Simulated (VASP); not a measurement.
# GaAs (P6_3mc) in VASP: settings compared, part 2 of 2

VASP 6.6.1.

## 5. Band structure, AM05

Contents of INCAR:

```
SYSTEM = GaAs
ALGO = Normal
EDIFF = 1E-6
ENCUT = 520
GGA = AM
ISIF = 2
ISMEAR = -1
LASPH = .TRUE.
LCHARG = .FALSE.
LREAL = .FALSE.
LWAVE = .FALSE.
NELM = 80
PREC = Accurate
SIGMA = 0.05
```

Contents of KPOINTS:

```
k-points
0
G
  8 8 4
  0 0 0
```

Contents of POSCAR:

```
GaAs
1.0
    3.9935904432      0.0000000000      0.0000000000
   -1.9967952216      3.4585507761      0.0000000000
    0.0000000000      0.0000000000      6.5861091900
As Ga
2 2
Direct
    0.6666666667      0.3333333333      0.8740159000
    0.3333333333      0.6666666667      0.3740159000
    0.6666666667      0.3333333333      0.4999841000
    0.3333333333      0.6666666667      0.9999841000
```

Contents of KPOINTS_OPT:

```
path GMKGALHA,LM,KH
20
line-mode
reciprocal
 0.0000000000  0.0000000000  0.0000000000  G
 0.5000000000  0.0000000000  0.0000000000  M

 0.5000000000  0.0000000000  0.0000000000  M
 0.3333333333  0.3333333333  0.0000000000  K

 0.3333333333  0.3333333333  0.0000000000  K
 0.0000000000  0.0000000000  0.0000000000  G

 0.0000000000  0.0000000000  0.0000000000  G
 0.0000000000  0.0000000000  0.5000000000  A

 0.0000000000  0.0000000000  0.5000000000  A
 0.5000000000  0.0000000000  0.5000000000  L

 0.5000000000  0.0000000000  0.5000000000  L
 0.3333333333  0.3333333333  0.5000000000  H

 0.3333333333  0.3333333333  0.5000000000  H
 0.0000000000  0.0000000000  0.5000000000  A

 0.5000000000  0.0000000000  0.5000000000  L
 0.5000000000  0.0000000000  0.0000000000  M

 0.3333333333  0.3333333333  0.0000000000  K
 0.3333333333  0.3333333333  0.5000000000  H
```

The run is started by

```
$ cat potpaw_PBE.64/As/POTCAR potpaw_PBE.64/Ga_d/POTCAR > POTCAR
$ mpirun -np 1 vasp_std > vasp.out
```

It took 3.8 min on 1 thread of Intel Xeon Platinum 8488C (Sapphire Rapids), shared host; peak memory 0.24 GiB.

It converged, with:

| Quantity | Value |
| --- | --- |
| Free energy | -17.1558 eV |
| Pressure | 0.1 GPa |
| Band gap on the k mesh | 0.47 eV, direct |
| Band gap along the path | 0.47 eV, direct |

Forces on the atoms (eV/Å):
```
As   0.000  0.000 -0.003
As   0.000  0.000 -0.003
Ga   0.000  0.000  0.003
Ga   0.000  0.000  0.003
```

Stress tensor (GPa, compression positive):
```
 0.17  0.00  0.00
 0.00  0.17  0.00
 0.00  0.00 -0.01
```

Levels at the corners of the path, in eV from the valence-band top:
```csv
point,band 14,band 15,band 16,band 17,band 18,band 19,band 20,band 21,band 22
Γ,-1.25,-1.25,-0.18,0.00,0.00,0.47,0.69,3.46,3.46
M,-5.85,-4.12,-2.73,-2.43,-1.23,1.31,2.28,3.79,4.53
M,-5.85,-4.12,-2.73,-2.43,-1.23,1.31,2.28,3.79,4.53
K,-6.30,-4.54,-3.08,-3.08,-2.83,2.22,4.70,4.70,6.27
K,-6.30,-4.54,-3.08,-3.08,-2.83,2.22,4.70,4.70,6.27
Γ,-1.25,-1.25,-0.18,0.00,0.00,0.47,0.69,3.46,3.46
Γ,-1.25,-1.25,-0.18,0.00,0.00,0.47,0.69,3.46,3.46
A,-4.27,-0.71,-0.71,-0.71,-0.71,1.42,1.42,4.28,4.28
A,-4.27,-0.71,-0.71,-0.71,-0.71,1.42,1.42,4.28,4.28
L,-6.74,-2.22,-2.22,-2.10,-2.10,1.28,1.28,2.89,2.89
L,-6.74,-2.22,-2.22,-2.10,-2.10,1.28,1.28,2.89,2.89
H,-6.75,-3.85,-3.85,-1.75,-1.75,2.02,2.02,4.73,4.73
H,-6.75,-3.85,-3.85,-1.75,-1.75,2.02,2.02,4.73,4.73
A,-4.27,-0.71,-0.71,-0.71,-0.71,1.42,1.42,4.28,4.28
L,-6.74,-2.22,-2.22,-2.10,-2.10,1.28,1.28,2.89,2.89
M,-5.85,-4.12,-2.73,-2.43,-1.23,1.31,2.28,3.79,4.53
K,-6.30,-4.54,-3.08,-3.08,-2.83,2.22,4.70,4.70,6.27
H,-6.75,-3.85,-3.85,-1.75,-1.75,2.02,2.02,4.73,4.73
```

Caveat: the PAW data sets were made with another functional, which shifts forces and pressure a little. A hybrid or GW would open this gap; AM05 tends to underestimate it.

## 6. Band structure, TB-mBJ

POSCAR is that of step 5.

Contents of INCAR.step1:

```
  ALGO = Normal
  EDIFF = 1E-5
  ENCUT = 520
  GGA = PE
  ISIF = 2
  ISMEAR = -1
  LASPH = T
  LCHARG = F
  LREAL = F
  LWAVE = T
  NELM = 100
  PREC = Accurate
  SIGMA = 0.05
```

Contents of INCAR.step2:

```
  ALGO = Normal
  EDIFF = 1E-6
  ENCUT = 520
  ISIF = 2
  ISMEAR = -1
  ISTART = 1
  LASPH = T
  LCHARG = F
  LREAL = F
  LWAVE = F
  METAGGA = MBJ
  NELM = 100
  PREC = Accurate
  SIGMA = 0.05
```

Contents of KPOINTS:

```
k-points
0
Gamma
  8 8 4
```

Changes to KPOINTS_OPT since step 5:

```diff
@@ -1,3 +1,3 @@
 path GMKGALHA,LM,KH
-20
+10
 line-mode
```

Potentials or basis: VASP PAW PBE potentials, release 64 (As, Ga_d).

The run is started by

```
$ cat potpaw_PBE.64/As/POTCAR potpaw_PBE.64/Ga_d/POTCAR > POTCAR
$ cp INCAR.step1 INCAR
$ mpirun -np 1 vasp_std > vasp.out
$ cp INCAR.step2 INCAR
$ mpirun -np 1 vasp_std > vasp.out
```

OUTCAR:

```text
EDIFF = 1E-6
   ENCUT = 520
   ISIF = 2
   ISMEAR = -1
   ISTART = 1
   LASPH = T
   LREAL = F
   METAGGA = MBJ
   NELM = 100
   PREC = Accurate

 ion  position               nearest neighbor table
   1  0.667  0.333  0.874-   4 2.45   4 2.45   4 2.45   3 2.46
   2  0.333  0.667  0.374-   3 2.45   3 2.45   3 2.45   4 2.46
   3  0.667  0.333  0.500-   2 2.45   2 2.45   2 2.45   1 2.46
   4  0.333  0.667  1.000-   1 2.45   1 2.45   1 2.45   2 2.46

  LATTYP: Found a hexagonal cell.
 ALAT       =     3.9935904432
 C/A-ratio  =     1.6491699096

  Lattice vectors:

 A1 = (   3.9935904432,   0.0000000000,   0.0000000000)
 A2 = (  -1.9967952216,   3.4585507761,   0.0000000000)
 A3 = (   0.0000000000,   0.0000000000,   6.5861091900)

Analysis of symmetry for initial positions (statically):
=====================================================================
 Subroutine PRICEL returns:
 Original cell was already a primitive cell.

 Routine SETGRP: Setting up the symmetry group for a
 hexagonal supercell.

 Subroutine GETGRP returns: Found 12 space group operations
 (whereof  6 operations were pure point group operations)
 out of a pool of 24 trial point group operations.

The static configuration has the point symmetry C_3v.
 The point group associated with its full space group is C_6v.

Analysis of symmetry for dynamics (positions and initial velocities):
=====================================================================
 Subroutine PRICEL returns:
 Original cell was already a primitive cell.

 Routine SETGRP: Setting up the symmetry group for a
 hexagonal supercell.

 Subroutine GETGRP returns: Found 12 space group operations
 (whereof  6 operations were pure point group operations)
 out of a pool of 24 trial point group operations.
[... 121 lines left out ...]
   ISMEAR =    -1;   SIGMA  =   0.05  broadening in eV -4-tet -1-fermi 0-gaus
   EFERMI_NEDOS =   21; number of points for ismear=-14 and -15
   IALGO  =     38    algorithm
   IMIX   =      4    mixing-type and parameters
     AMIX     =   0.40;   BMIX     =  1.00
     AMIX_MAG =   1.60;   BMIX_MAG =  1.00
  volume/ion in A,a.u.               =      22.74       153.47
  Fermi-wavevector in a.u.,A,eV,Ry     =   1.201933  2.271323 19.655549  1.444642
  Thomas-Fermi vector in A             =   2.337728
   LORBIT       =      0    0 simple, 1 ext, 2 COOP (PROOUT), +10 PAW based schemes
   METAGGA = MBJ    functional components
   LHFCALC =     F    Hartree Fock is set to
   AEXX    =    0.0000 exact exchange contribution
   IVDW    =     0    specifies the selected vdW correction
   LEPSILON=     F    determine dielectric tensor
   LRPA    =     F    only Hartree local field effects (RPA)
 non-spin polarized calculation
  energy-cutoff  :      520.00
  volume of cell :       90.97
 maximum number of plane-waves:      2475
 NGX is ok and might be reduce to    30
   NGX = 15   NGY = 15   NGZ = 25

 number of electron      35.9999963 magnetization

 Free energy of the ion-electron system (eV)
  ---------------------------------------------------
  ext. energy  EPLUGINS =         0.00000000
  ---------------------------------------------------
  free energy    TOTEN  =       441.05312228 eV

  energy without entropy =      441.05312228  energy(sigma->0) =      441.05312228

 E-fermi :   4.7268     XC(G=0):  -9.3254

 val. band max:        3.9679297842   @ k =   0.0000   0.0000   0.0000
 cond. band min:       5.4673986035   @ k =   0.0000   0.0000   0.0000
 fundamental gap:      1.4994688193
 Fermi energy:         4.7267557260

 k-point     1 :       0.0000    0.0000    0.0000
  band No.  band energies     occupation
      1     -11.1786      2.00000
      2     -11.1112      2.00000
      3     -11.1095      2.00000
      4     -11.1095      2.00000
      5     -11.0968      2.00000
      6     -11.0968      2.00000
[... 589 lines left out ...]
     21       7.7945      0.00000
     22       7.7945      0.00000

 [... further k-points ...]

------------------------ aborting loop because EDIFF is reached ----------------------------------------

  FORCE on cell =-STRESS in cart. coord.  units (eV):
  Direction    XX          YY          ZZ          XY          YZ          ZX
  --------------------------------------------------------------------------------------
  -------------------------------------------------------------------------------------
  Total     -173.1370766   -173.1370766   -173.1428686      0.0000000      0.0000000      0.0000000
  in kB    -3049.3976099  -3049.3976099  -3049.4996220      0.0000000      0.0000000      0.0000000
  external PRESSURE =   -3049.4316139 kB  Pullay stress =       0.0000000 kB

 VOLUME and BASIS-vectors are now :
 -----------------------------------------------------------------------------
  energy-cutoff  :      520.00
  volume of cell :       90.97
      direct lattice vectors                 reciprocal lattice vectors
     3.993590443  0.000000000  0.000000000     0.250401240  0.144569223  0.000000000
    -1.996795222  3.458550776  0.000000000     0.000000000  0.289138447  0.000000000
     0.000000000  0.000000000  6.586109190     0.000000000  0.000000000  0.151834713

 POSITION                                       TOTAL-FORCE (eV/Angst)
 -----------------------------------------------------------------------------------
      1.99680      1.15285      5.75636         0.000000     -0.000000      0.080548
     -0.00000      2.30570      2.46331        -0.000000      0.000000      0.080548
      1.99680      1.15285      3.29295         0.000000      0.000000     -0.080548
     -0.00000      2.30570      6.58600        -0.000000     -0.000000     -0.080548
 -----------------------------------------------------------------------------------
    total drift:                               -0.000000     -0.000001     -0.211494

  FREE ENERGIE OF THE ION-ELECTRON SYSTEM (eV)
  ---------------------------------------------------
  free  energy   TOTEN  =       441.0531222768 eV

  energy  without entropy=      441.0531222840  energy(sigma->0) =      441.05312228
```

OUTCAR.step1:

```text
EDIFF = 1E-5
   ENCUT = 520
   GGA = PE
   ISIF = 2
[... 833 lines left out ...]
      1.99680      1.15285      5.75636        -0.000000     -0.000000     -0.014848
     -0.00000      2.30570      2.46331        -0.000000      0.000000     -0.014848
      1.99680      1.15285      3.29295        -0.000000     -0.000000      0.014848
     -0.00000      2.30570      6.58600         0.000000      0.000000      0.014848
 -----------------------------------------------------------------------------------
    total drift:                               -0.000000     -0.000000      0.000256

  FREE ENERGIE OF THE ION-ELECTRON SYSTEM (eV)
  ---------------------------------------------------
  free  energy   TOTEN  =       -16.4644919139 eV

  energy  without entropy=      -16.4644326288  energy(sigma->0) =      -16.46446227
```

OSZICAR.step1:

```text
N       E                     dE             d eps       ncg     rms          rms(c)
DAV:   1     0.240925358001E+03    0.24093E+03   -0.17593E+04  1326   0.232E+03
DAV:   2     0.963903774355E+01   -0.23129E+03   -0.22642E+03  1424   0.479E+02
DAV:   3    -0.159747624909E+02   -0.25614E+02   -0.25392E+02  1548   0.128E+02
DAV:   4    -0.167777505638E+02   -0.80299E+00   -0.80131E+00  1694   0.239E+01
DAV:   5    -0.167901144876E+02   -0.12364E-01   -0.12361E-01  1532   0.278E+00    0.408E+00
DAV:   6    -0.165000819278E+02    0.29003E+00   -0.60784E-01  1880   0.115E+01    0.234E+00
DAV:   7    -0.164622221998E+02    0.37860E-01   -0.27794E-01  1540   0.308E+00    0.797E-01
DAV:   8    -0.164639420890E+02   -0.17199E-02   -0.45582E-02  1580   0.300E+00    0.150E-01
DAV:   9    -0.164642066218E+02   -0.26453E-03   -0.60681E-03  1528   0.146E+00    0.592E-02
DAV:  10    -0.164643367862E+02   -0.13016E-03   -0.75005E-04  1658   0.309E-01    0.289E-02
DAV:  11    -0.164644919723E+02   -0.15519E-03   -0.30053E-04  1640   0.967E-02    0.757E-03
DAV:  12    -0.164644919139E+02    0.58395E-07   -0.42451E-06  1170   0.175E-02
   1 F= -.16464492E+02 E0= -.16464462E+02  d E =-.592851E-04
```

Run time: 9.6 min. Hardware: 1 thread of Intel Xeon Platinum 8375C at 2.90GHz (Ice Lake), shared host; peak memory 0.24 GiB.

Results:

```
Band gap on the k mesh  : 1.50 eV, direct
Band gap along the path : 1.50 eV, direct
```

Levels at the corners of the path, in eV from the valence-band top:
| point | band 14 | band 15 | band 16 | band 17 | band 18 | band 19 | band 20 | band 21 | band 22 |
| --- | --- | --- | --- | --- | --- | --- | --- | --- | --- |
| Γ | -1.18 | -1.18 | -0.17 | 0.00 | 0.00 | 1.50 | 1.53 | 3.97 | 3.97 |
| M | -5.48 | -3.87 | -2.58 | -2.22 | -1.16 | 1.97 | 2.99 | 4.27 | 4.99 |
| M | -5.48 | -3.87 | -2.58 | -2.22 | -1.16 | 1.97 | 2.99 | 4.27 | 4.99 |
| K | -5.90 | -4.26 | -2.87 | -2.87 | -2.65 | 2.85 | 5.25 | 5.25 | 7.05 |
| K | -5.90 | -4.26 | -2.87 | -2.87 | -2.65 | 2.85 | 5.25 | 5.25 | 7.06 |
| Γ | -1.18 | -1.18 | -0.17 | 0.00 | 0.00 | 1.50 | 1.53 | 3.97 | 3.97 |
| Γ | -1.18 | -1.18 | -0.17 | 0.00 | 0.00 | 1.50 | 1.53 | 3.97 | 3.97 |
| A | -3.92 | -0.67 | -0.67 | -0.67 | -0.67 | 2.22 | 2.22 | 4.74 | 4.74 |
| A | -3.92 | -0.67 | -0.67 | -0.67 | -0.67 | 2.22 | 2.22 | 4.74 | 4.74 |
| L | -6.35 | -2.07 | -2.07 | -1.98 | -1.98 | 1.99 | 1.99 | 3.44 | 3.44 |
| L | -6.35 | -2.07 | -2.07 | -1.98 | -1.98 | 1.99 | 1.99 | 3.44 | 3.44 |
| H | -6.34 | -3.60 | -3.60 | -1.66 | -1.66 | 2.69 | 2.69 | 5.30 | 5.30 |
| H | -6.34 | -3.60 | -3.60 | -1.66 | -1.66 | 2.69 | 2.69 | 5.30 | 5.30 |
| A | -3.92 | -0.67 | -0.67 | -0.67 | -0.67 | 2.22 | 2.22 | 4.74 | 4.74 |
| L | -6.35 | -2.07 | -2.07 | -1.98 | -1.98 | 1.99 | 1.99 | 3.44 | 3.44 |
| M | -5.48 | -3.87 | -2.58 | -2.22 | -1.16 | 1.97 | 2.99 | 4.27 | 4.99 |
| K | -5.90 | -4.26 | -2.87 | -2.87 | -2.65 | 2.85 | 5.25 | 5.25 | 7.05 |
| H | -6.34 | -3.60 | -3.60 | -1.66 | -1.66 | 2.69 | 2.69 | 5.30 | 5.30 |

Caveat: the PAW data sets were made with another functional, which shifts forces and pressure a little.

## 7. Overview

| task | level | cell | k mesh | cutoff (eV) | ions in elastic constants | gap on the mesh (eV) |
| --- | --- | --- | --- | --- | --- | --- |
| phonons | PBE | relaxed | 6 × 6 × 3 | 600 | - | - |
| elastic constants | PBE | relaxed | 6 × 6 × 3 | 600 | relaxed | - |
| phonons | PBEsol | relaxed | 6 × 6 × 3 | 600 | - | - |
| band structure | AM05 | as given | 8 × 8 × 4 | 520 | - | 0.47 |
| band structure | TB-mBJ | as given | 8 × 8 × 4 | 520 | - | 1.50 |

Alike in all rows: potentials or basis VASP PAW PBE potentials, release 64 (As, Ga_d); no spin polarisation; smearing fermi-dirac 0.05 eV.

Caveats: the PAW data sets were made with another functional, which shifts forces and pressure a little (some runs).

Absolute energies hang on the potentials; compare differences alone.
